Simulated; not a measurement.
A run of the program is set up as follows.

input.yaml

```yaml
crystal:
  lattice:
    - [0.0, 2.8405, 2.8405]
    - [2.8405, 0.0, 2.8405]
    - [2.8405, 2.8405, 0.0]
  atoms:
    - { symbol: Sn, position: [0.0, 0.0, 0.0] }
    - { symbol: As, position: [0.5, 0.5, 0.5] }
hamiltonian:
  xc: lda
  pseudopotentials: { kind: paw }
kpoints:
  mp_grid: { grid: [8, 8, 8] }
  band_path:
    path:
      - [[0.0, 0.0, 0.0], [0.5, 0.0, 0.5], [0.5, 0.25, 0.75], [0.375, 0.375, 0.75], [0.0, 0.0, 0.0], [0.5, 0.5, 0.5], [0.625, 0.25, 0.625], [0.5, 0.25, 0.75], [0.5, 0.5, 0.5], [0.375, 0.375, 0.75]]
      - [[0.625, 0.25, 0.625], [0.5, 0.0, 0.5]]
    npoints: 14
scf:
  occupations: { method: fermi_dirac, width: 0.05 }
  n_extra_bands: 6
output:
  forces: true
  stress: true
  eigenvalues: true
  fatbands: true
```

Potentials or basis: built-in PAW.

Launch:

```console
$ dft run input.yaml --threads 2 --pin off --max-ram 5632MiB --backend cpu --events-out ev --progress --plain --runs-dir out
```

Task: Predict the pressure.

Result: -0.4 GPa.

Task: Predict the band gap on the k mesh.

Result: None (metal or under the smearing width).

Levels at the corners of the path, in eV from the Fermi level:
```tsv
point	band 12	band 13	band 14	band 15	band 16	band 17	band 18	band 19
Γ	-2.57	-0.99	-0.99	-0.99	5.63	5.63	5.63	6.23
X	-5.82	-5.52	-3.25	-3.25	2.86	7.72	7.72	9.27
W	-7.09	-4.81	-4.81	1.06	2.29	6.16	6.16	9.06
K	-7.22	-5.29	-2.60	-1.73	4.70	5.22	6.34	7.94
Γ	-2.57	-0.99	-0.99	-0.99	5.63	5.63	5.63	6.23
L	-8.54	-0.48	-0.48	0.97	1.46	1.46	2.54	10.05
U	-7.22	-5.29	-2.60	-1.73	4.70	5.22	6.34	7.94
W	-7.09	-4.81	-4.81	1.06	2.29	6.16	6.16	9.06
L	-8.54	-0.48	-0.48	0.97	1.46	1.46	2.54	10.05
K	-7.22	-5.29	-2.60	-1.73	4.70	5.22	6.34	7.94
U	-7.22	-5.29	-2.60	-1.73	4.70	5.22	6.34	7.94
X	-5.82	-5.52	-3.25	-3.25	2.86	7.72	7.72	9.27
```

Caveat: spin-orbit coupling is left out, which moves the levels of the heavy elements; the PAW data sets come from PBE, with cores solved anew for the run's functional, which leaves a small shift of forces and pressure.

Time and hardware: the LDA band structure behind this (2 atoms in its input) needed 2.8 s of wall time on 2 threads of AMD EPYC 7R13 (Zen 3), with a peak memory of 0.38 GiB. The host was shared, and the program was a development build.
